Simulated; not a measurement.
All numbers below come from an electronic-structure code, DFT PBE, scalar-relativistic, plane waves, PAW, and for the lanthanide a 4f-in-core norm-conserving potential. Cutoff 690 eV, Γ-centred meshes of about 0.25 Å⁻¹ or finer for metals and 0.3 Å⁻¹ for insulators (2π included), Gaussian smearing. No spin polarisation. Cell and atoms relax within the symmetry of the start, first on a coarse mesh.

One candidate of a structure search for SmZn was built on the sites of a database cell of HfSc (P-6m2), with a guessed size:

```
Sm Zn
1.0
     3.35379    0.00000    0.00000
    -1.67690    2.90447    0.00000
     0.00000    0.00000    5.28320
Sm Zn
1 1
Direct
  0.33333 0.66667 0.00000
  0.66667 0.33333 0.50000
```

Task: Where does the relaxation end?

Result: It goes from P-6m2 at 25.7 Å³/atom to P-6m2 at 25.8 Å³/atom. Conventional cell: a = 3.576 Å, c = 4.668 Å. Sm has 6 Zn at 3.12 Å and 6 Sm at 3.58 Å; Zn is surrounded by 6 Sm at 3.12 Å and 6 Zn at 3.58 Å.

```xyz
2
Lattice="3.5758 0.0000 0.0000 -1.7879 3.0968 0.0000 0.0000 0.0000 4.6678" Properties=species:S:1:pos:R:3 pbc="T T T"
Sm    0.0000    0.0000    0.0000
Zn    0.0000    2.0645    2.3339
```

Task: Compare it with the best structure found for SmZn at this level.

Result: It lies 284 meV/atom above the lowest cell, into which a cell as deposited in COD also relaxes. That cell is of the caesium chloride type. Space group Pm-3m (No. 221), cubic, a = 3.625 Å. Sm is surrounded by 8 Zn at 3.14 Å and 6 Sm at 3.62 Å; Zn has 8 Sm at 3.14 Å and 6 Zn at 3.62 Å. Counting all near atoms (those within 1.25 times the shortest distance at each site; a plus sign parts nearer from farther groups), the guess's end has Sm 6+6, Zn 6+6 and the lowest cell has Sm 8+6, Zn 8+6. The lowest cell has 23.8 Å³/atom and no gap on its mesh; the guess's end has none either.

The guess's end is held by its symmetry and can be a saddle point. Forms with larger cells weren't tried and may lie lower. Some candidate types were left out of the draw beforehand, so a known form may be missing.

The lanthanide is trivalent by construction, without f bands, f moments or other valences.

Cost: 5 of the runs behind this (PBE cell relaxation; inputs of 2 atoms) took 66 s to 4.9 min of wall time each (median 98 s), on one thread of Intel Xeon at 2.5 GHz (Skylake/Cascade Lake). Launch command: `dft run input.yaml --threads 1 --pin off --max-ram 2816MiB --backend cpu --events-out ev --progress --plain --runs-dir out`. The hosts were shared, and the program was a development build.
